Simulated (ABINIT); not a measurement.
HgS:

```
Hg S
1.0
     0.00000    2.79076    2.79076
     2.79076    0.00000    2.79076
     2.79076    2.79076    0.00000
Hg S
1 1
Direct
  0.00000 0.00000 0.00000
  0.50000 0.50000 0.50000
```

Measurements of this composition are mostly on another form, of space group No. 152.

Base run:

| Property | Result |
| --- | --- |
| Program | ABINIT 10.8.3 (patched build) |
| Functional | revPBE |
| Potentials or basis | JTH PAW PBE v2.0 |
| Cutoff | 544 eV |
| k mesh | 8 × 8 × 8 |
| Occupations | fermi-dirac, width 0.05 eV |
| Spin | spin-orbit coupling, no magnetisation |

Its results: band gap on the k mesh none (metal or under the smearing width); pressure 0.7 GPa.

Q: The run is repeated on the same cell with these changes: functional from revPBE to rPW86PBE. What comes out?

A: Band gap on the k mesh none (metal or under the smearing width); pressure 3.7 GPa.

Caveats: the PAW data sets were made with another functional, which shifts forces and pressure a little.

Wall times with 2 atoms in the input: rPW86PBE band structure with spin-orbit coupling, 6.1 min; revPBE band structure with spin-orbit coupling, 7.9 min. They ran on one thread of Arm Neoverse V2. The times give a sense of scale, and aren't a controlled comparison. The hosts were shared with other jobs.
